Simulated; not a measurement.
**Calculated electric field gradients for Ta5Si3**

The cell is a COD entry, its atoms then relaxed with PBE in this cell.

```
Ta Si
1.0
    -3.25850    3.25850    5.93650
     3.25850   -3.25850    5.93650
     3.25850    3.25850   -5.93650
Ta Si
10 6
Direct
  0.81486 0.31486 0.82896
  0.31486 0.48591 0.50000
  0.48591 0.98591 0.17104
  0.98591 0.81486 0.50000
  0.68514 0.51409 0.50000
  0.18514 0.68514 0.17104
  0.01409 0.18514 0.50000
  0.51409 0.01409 0.82896
  0.00000 0.00000 0.00000
  0.50000 0.50000 0.00000
  0.25000 0.25000 0.00000
  0.75000 0.75000 0.00000
  0.86978 0.36978 0.23956
  0.36978 0.13022 0.50000
  0.13022 0.63022 0.76044
  0.63022 0.86978 0.50000
```

Sites (sets of like atoms) are named by element and the number of their first atom in this list.

Method: Kohn–Sham DFT, PBE, plane waves and PAW (field gradients read without the response of the frozen cores, which leaves them typically 4 to 6 % off), scalar-relativistic, 420 eV cutoff, Γ-centred 6×6×6 k-points, Fermi–Dirac smearing 0.05 eV.

C_Q = eQV_zz/h, which is 24.18 MHz for Q = 1 b and V_zz = 10²¹ V/m²; η = (V_xx − V_yy)/V_zz. Directions are in the Cartesian axes of the cell vectors above, for the atom listed; none is given where the gradient is under 0.02 or η is above 0.95.

| site | first atom | first shell | V_zz (10²¹ V/m²) | η | direction of V_zz (x, y, z) |
| --- | --- | --- | --- | --- | --- |
| Ta1 | 1 | 5 Si at 2.60–2.71 Å, 6 Ta at 2.84–3.19 Å; also 5 Ta at 3.44–3.57 Å | -8.51 | 0.70 | 0.35 0.35 0.87 |
| Ta9 | 9 | 6 Si at 2.55–2.97 Å, 8 Ta at 3.02 Å | 12.11 | 0.00 | 0.00 0.00 1.00 |
| Si11 | 11 | 10 Ta at 2.71–2.97 Å | 1.89 | 0.00 | 0.00 0.00 1.00 |
| Si13 | 13 | 1 Si at 2.40 Å, 8 Ta at 2.55–2.63 Å | 2.13 | 0.72 | 0.71 0.71 0.00 |

An axis of threefold or higher order runs through Ta9 and Si11, so V_zz lies along it and η is zero. At Si13 V_zz points along its shortest bond, to Si (within 1°).

With no gap above 0.1 eV, as in a metal, the gradients converge slowly in k; expect changes of a tenth or more on a denser mesh. Without spin–orbit coupling the gradients at and beside Ta can be off by some per cent, at some sites by more.

The relaxation (5 steps) took 86 s of wall time (86 s of CPU time) and 0.96 GiB at its peak, on 1 thread of AMD EPYC 9R14 (Zen 4) (x86_64; 16 cores open to the job, memory cap 3.0 GiB, no GPU), a shared host with a load of 0.3 a core.
